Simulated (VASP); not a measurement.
# Relaxation of the cell: k-point mesh in 8 materials

VASP 6.6.1, relaxation of the cell. Wanted: cell volume within 1 %; lattice lengths within 0.4 %; shortest distances from each atom, periodic images included within 0.02 Å.

Each entry is the loosest tested value from which on all tighter ones lie within half of the tolerance of the tightest run of that material's series.

| Material | Functional | Cell volume: mesh (spacing, 1/Å) | Lattice lengths: mesh (spacing, 1/Å) | Shortest distances from each atom, periodic images included: mesh (spacing, 1/Å) |
|---|---|---|---|---|
| Nb (Im-3m) | PBE+TS | 12 × 12 × 12 (0.22) | 12 × 12 × 12 (0.22) | 8 × 8 × 8 (0.33) |
| Rb (I4/mmm) | RPBE | 7 × 7 × 7 (0.22) | > 7 × 7 × 7 (< 0.22) | > 7 × 7 × 7 (< 0.22) |
| Ag (Fm-3m) | AM05 | 10 × 10 × 10 (0.26) | 8 × 8 × 8 (0.33) | ≤ 5 × 5 × 5 (≥ 0.53) |
| Rb (Im-3m) | PBEsol | 6 × 6 × 6 (0.26) | 5 × 5 × 5 (0.31) | 5 × 5 × 5 (0.31) |
| BaZrO₃ (Pm-3m) | PBEsol | 3 × 3 × 3 (0.48) | 3 × 3 × 3 (0.48) | 3 × 3 × 3 (0.48) |
| AlP (F-43m) | PBEsol | 4 × 4 × 4 (0.49) | 4 × 4 × 4 (0.49) | 4 × 4 × 4 (0.49) |
| ZnS (P6_3mc) | LDA | 4 × 4 × 2 (0.50) | 4 × 4 × 2 (0.50) | 4 × 4 × 2 (0.50) |
| I (Cmce) | MS2 | 3 × 3 × 2 (0.52) | 6 × 6 × 3 (0.26) | 6 × 6 × 3 (0.26) |

A ≤ means that even the loosest run tried was enough; a > means that the value before the tightest run was still off, so the need isn't settled.

The spacing is the largest over the three reciprocal axes, with the factor 2π.

Cost: 8 timed runs behind this needed 3.4 min to 3.4 h of wall time each (median 21 min), on 1 to 8 MPI ranks of various AMD EPYC and Intel Xeon processors. Of these: AM05 relaxation, 11 min on one MPI rank; LDA relaxation (4 atoms), 14 min on 2 MPI ranks; RPBE relaxation, 27 min on 2 MPI ranks; MS2 relaxation (4 atoms), 3.4 h on 8 MPI ranks. This isn't a like-for-like benchmark. The hosts were shared, so the times are rough.
